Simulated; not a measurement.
# TaSeS (P3m1): a series of runs, part 2 of 2

Earlier steps stand in the parts before.

## (5) Single point, LDA, 21.34 Å³/atom (volume scaled by 0.98)

The input, input.yaml:

```yaml
crystal:
  lattice:
    - [3.4102846058, 0.0, 0.0]
    - [-1.7051423029, 2.9533931028, 0.0]
    - [0.0, 0.0, 6.3569960212]
  atoms:
    - { symbol: Ta, position: [0.0, 0.0, 0.010597] }
    - { symbol: Se, position: [0.6666666667, 0.3333333333, 0.743908] }
    - { symbol: S, position: [0.3333333333, 0.6666666667, 0.245495] }
hamiltonian:
  xc: lda
  pseudopotentials: { kind: paw }
kpoints:
  mp_grid: { grid: [9, 9, 4] }
scf:
  occupations: { method: fermi_dirac, width: 0.05 }
output:
  forces: true
  stress: true
  eigenvalues: true
```

Started as:

```sh
dft run input.yaml --threads 2 --pin off --max-ram 5632MiB --backend cpu --events-out ev --progress --plain --runs-dir out
```

Run time: 5.3 s. Hardware: 2 threads of Intel Xeon at 2.50GHz (Skylake/Cascade Lake), shared host; peak memory 0.41 GiB.

Results (log left out):

```
Free energy            : -15938.2142 eV
Pressure               : -4.8 GPa
Largest force          : 0.344 eV/Å
Band gap on the k mesh : none (metal or under the smearing width)
```

Caveat: the PAW data sets come from PBE, with cores solved anew for the run's functional, which leaves a small shift of forces and pressure.

## (6) Single point, LDA, 21.78 Å³/atom

Edit input.yaml of step 5 so:

```diff
@@ -2,5 +2,5 @@
   lattice:
-    - [3.4102846058, 0.0, 0.0]
-    - [-1.7051423029, 2.9533931028, 0.0]
-    - [0.0, 0.0, 6.3569960212]
+    - [3.4333277683, 0.0, 0.0]
+    - [-1.7166638842, 2.9733490669, 0.0]
+    - [0.0, 0.0, 6.39995]
   atoms:
@@ -20 +20,5 @@
   eigenvalues: true
+  write_density: true
+  write_potential: true
+  elf: true
+  volumetric_format: npy
```

Potentials or basis: built-in PAW.

Started as:

```sh
dft run input.yaml --threads 2 --pin off --max-ram 5632MiB --backend cpu --events-out ev --progress --plain --runs-dir out
```

Run time: 6.2 s. Hardware: 2 threads of Intel Xeon at 2.50GHz (Skylake/Cascade Lake), shared host; peak memory 0.43 GiB.

Results (log left out):

```
Free energy            : -15938.1663 eV
Pressure               : -6.9 GPa
Largest force          : 0.626 eV/Å
Band gap on the k mesh : none (metal or under the smearing width)
```

Caveat: the PAW data sets come from PBE, with cores solved anew for the run's functional, which leaves a small shift of forces and pressure.

## (7) Single point, LDA, 22.21 Å³/atom (volume scaled by 1.02)

Edit input.yaml of step 6 so:

```diff
@@ -2,5 +2,5 @@
   lattice:
-    - [3.4333277683, 0.0, 0.0]
-    - [-1.7166638842, 2.9733490669, 0.0]
-    - [0.0, 0.0, 6.39995]
+    - [3.4560657009, 0.0, 0.0]
+    - [-1.7280328505, 2.9930406942, 0.0]
+    - [0.0, 0.0, 6.44233501]
   atoms:
@@ -20,5 +20 @@
   eigenvalues: true
-  write_density: true
-  write_potential: true
-  elf: true
-  volumetric_format: npy
```

Started as:

```sh
dft run input.yaml --threads 2 --pin off --max-ram 5632MiB --backend cpu --events-out ev --progress --plain --runs-dir out
```

Wall time 5.2 s (2 threads of Intel Xeon at 2.50GHz (Skylake/Cascade Lake), shared host); peak memory 0.41 GiB.

Results (log left out):

| Quantity | Value |
| --- | --- |
| Free energy | -15938.1025 eV |
| Pressure | -8.7 GPa |
| Largest force | 0.886 eV/Å |
| Band gap on the k mesh | none (metal or under the smearing width) |

Caveat: the PAW data sets come from PBE, with cores solved anew for the run's functional, which leaves a small shift of forces and pressure.

## (8) Single point, LDA, 22.65 Å³/atom (volume scaled by 1.04)

Edit input.yaml of step 7 so:

```diff
@@ -2,5 +2,5 @@
   lattice:
-    - [3.4560657009, 0.0, 0.0]
-    - [-1.7280328505, 2.9930406942, 0.0]
-    - [0.0, 0.0, 6.44233501]
+    - [3.4785083149, 0.0, 0.0]
+    - [-1.7392541575, 3.012476568, 0.0]
+    - [0.0, 0.0, 6.4841695265]
   atoms:
```

Started as:

```sh
dft run input.yaml --threads 2 --pin off --max-ram 5632MiB --backend cpu --events-out ev --progress --plain --runs-dir out
```

Wall time 5.3 s (2 threads of Intel Xeon at 2.50GHz (Skylake/Cascade Lake), shared host); peak memory 0.42 GiB.

The run converged. Its results:

```yaml
Free_energy: -15938.0243 eV
Pressure: -10.4 GPa
Largest_force: 1.128 eV/Å
Band_gap_on_the_k_mesh: none (metal or under the smearing width)
```

Caveat: the PAW data sets come from PBE, with cores solved anew for the run's functional, which leaves a small shift of forces and pressure; forces of over 1 eV/Å show positions far from the minimum, so gaps and moduli don't describe the material at rest.

## (9) Single point, LDA, 23.08 Å³/atom (volume scaled by 1.06)

Edit input.yaml of step 8 so:

```diff
@@ -2,5 +2,5 @@
   lattice:
-    - [3.4785083149, 0.0, 0.0]
-    - [-1.7392541575, 3.012476568, 0.0]
-    - [0.0, 0.0, 6.4841695265]
+    - [3.5006650161, 0.0, 0.0]
+    - [-1.7503325081, 3.0316648341, 0.0]
+    - [0.0, 0.0, 6.5254710829]
   atoms:
```

Potentials or basis: built-in PAW.

Started as:

```sh
dft run input.yaml --threads 2 --pin off --max-ram 5632MiB --backend cpu --events-out ev --progress --plain --runs-dir out
```

Wall time 4.8 s (2 threads of Intel Xeon at 2.50GHz (Skylake/Cascade Lake), shared host); peak memory 0.42 GiB.

The run converged. Its results:

| Quantity | Value |
| --- | --- |
| Free energy | -15937.9334 eV |
| Pressure | -11.9 GPa |
| Largest force | 1.351 eV/Å |
| Band gap on the k mesh | none (metal or under the smearing width) |

Caveat: the PAW data sets come from PBE, with cores solved anew for the run's functional, which leaves a small shift of forces and pressure; forces of over 1 eV/Å show positions far from the minimum, so gaps and moduli don't describe the material at rest.

## (10) Equation of state, LDA

This step only gathers the single runs of the series.

Results:

- Equilibrium volume: 20.48 Å³/atom (rough: see the caveat)
- Bulk modulus at fixed shape and positions: 128 GPa (rough)

Energy against volume, from the lowest point:
```
volume (Å³/atom)  energy (meV/atom)
          20.471               0.00
          20.907               3.37
          21.342              13.39
          21.778              29.35
          22.213              50.63
          22.649              76.68
          23.085             106.98
```

Caveat: the minimum lies near or beyond the end of the volumes run; the cell was scaled at fixed shape and fractional positions, which overstates the stiffness of a crystal with free parameters, most of all of layers and chains.

## (11) Band structure, r2SCAN

The input, input.yaml:

```yaml
crystal:
  lattice:
    - [3.4333277683, 0.0, 0.0]
    - [-1.7166638842, 2.9733490669, 0.0]
    - [0.0, 0.0, 6.39995]
  atoms:
    - { symbol: Ta, position: [0.0, 0.0, 0.010597] }
    - { symbol: Se, position: [0.6666666667, 0.3333333333, 0.743908] }
    - { symbol: S, position: [0.3333333333, 0.6666666667, 0.245495] }
hamiltonian:
  xc: r2scan
  pseudopotentials: { kind: paw }
kpoints:
  mp_grid: { grid: [9, 9, 4] }
  band_path:
    path:
      - [[0.0, 0.0, 0.0], [0.5, 0.0, 0.0], [0.3333333333, 0.3333333333, 0.0], [0.0, 0.0, 0.0], [0.0, 0.0, 0.5], [0.5, 0.0, 0.5], [0.3333333333, 0.3333333333, 0.5], [0.0, 0.0, 0.5]]
      - [[0.5, 0.0, 0.5], [0.5, 0.0, 0.0]]
      - [[0.3333333333, 0.3333333333, 0.0], [0.3333333333, 0.3333333333, 0.5]]
    npoints: 14
scf:
  occupations: { method: fermi_dirac, width: 0.05 }
  n_extra_bands: 7
output:
  forces: true
  stress: true
  eigenvalues: true
  fatbands: false
```

Started as:

```sh
dft run input.yaml --threads 2 --pin off --max-ram 5632MiB --backend cpu --events-out ev --progress --plain --runs-dir out
```

Run time: 26 s. Hardware: 2 threads of Intel Xeon at 2.50GHz (Skylake/Cascade Lake), shared host; peak memory 0.58 GiB.

Results (log left out):

```
Free energy            : -16331.3652 eV
Pressure               : -1.8 GPa
Largest force          : 0.489 eV/Å
Band gap on the k mesh : none (metal or under the smearing width)
```

Forces in eV/Å, atoms in the order of the input:
```
Ta   0.000  0.000 -0.068
Se   0.000  0.000  0.489
S    0.000  0.000 -0.421
```

Stress tensor (GPa, compression positive):
```
-1.00  0.00  0.00
 0.00 -1.00  0.00
 0.00  0.00 -3.49
```

Levels at the corners of the path, in eV from the Fermi level:
| point | band 14 | band 15 | band 16 | band 17 | band 18 | band 19 | band 20 | band 21 |
| --- | --- | --- | --- | --- | --- | --- | --- | --- |
| Γ | -3.79 | -1.74 | -0.41 | -0.41 | 0.07 | 0.20 | 0.20 | 3.88 |
| M | -4.42 | -3.86 | -3.43 | -1.94 | -0.89 | 2.42 | 2.98 | 4.09 |
| K | -5.12 | -3.94 | -3.67 | -3.45 | 1.51 | 1.80 | 1.92 | 3.90 |
| Γ | -3.79 | -1.74 | -0.41 | -0.41 | 0.07 | 0.20 | 0.20 | 3.88 |
| A | -3.77 | -3.63 | -0.51 | -0.51 | 0.19 | 0.19 | 0.87 | 4.14 |
| L | -4.41 | -3.94 | -2.53 | -1.75 | -1.19 | 2.42 | 2.96 | 4.19 |
| H | -5.24 | -3.86 | -3.67 | -3.61 | 1.33 | 1.33 | 1.52 | 4.64 |
| A | -3.77 | -3.63 | -0.51 | -0.51 | 0.19 | 0.19 | 0.87 | 4.14 |
| L | -4.41 | -3.94 | -2.53 | -1.75 | -1.19 | 2.42 | 2.96 | 4.19 |
| M | -4.42 | -3.86 | -3.43 | -1.94 | -0.89 | 2.42 | 2.98 | 4.09 |
| K | -5.12 | -3.94 | -3.67 | -3.45 | 1.51 | 1.80 | 1.92 | 3.90 |
| H | -5.24 | -3.86 | -3.67 | -3.61 | 1.33 | 1.33 | 1.52 | 4.64 |

Caveat: spin-orbit coupling is left out, which moves the levels of the heavy elements; the PAW data sets come from PBE, with cores solved anew for the run's functional, which leaves a small shift of forces and pressure.

## (12) Overview

| task | level | cutoff (eV) | points for each segment of the path | gap on the mesh (eV) | pressure (GPa) | largest force (eV/Å) |
| --- | --- | --- | --- | --- | --- | --- |
| band structure | LDA | 420 | 14 | none | -6.9 | 0.63 |
| equation of state | LDA | 420 | - | - | - | - |
| band structure | r2SCAN | 500 | 14 | none | -1.8 | 0.49 |

Alike in all rows: potentials or basis built-in PAW; no spin polarisation; cell as given; k mesh 9 × 9 × 4; smearing fermi-dirac 0.05 eV.

Caveats: spin-orbit coupling is left out, which moves the levels of the heavy elements (some runs); the PAW data sets come from PBE, with cores solved anew for the run's functional, which leaves a small shift of forces and pressure (some runs); the minimum lies near or beyond the end of the volumes run (some runs); the cell was scaled at fixed shape and fractional positions, which overstates the stiffness of a crystal with free parameters, most of all of layers and chains (some runs).

Absolute energies hang on the potentials; compare differences alone.
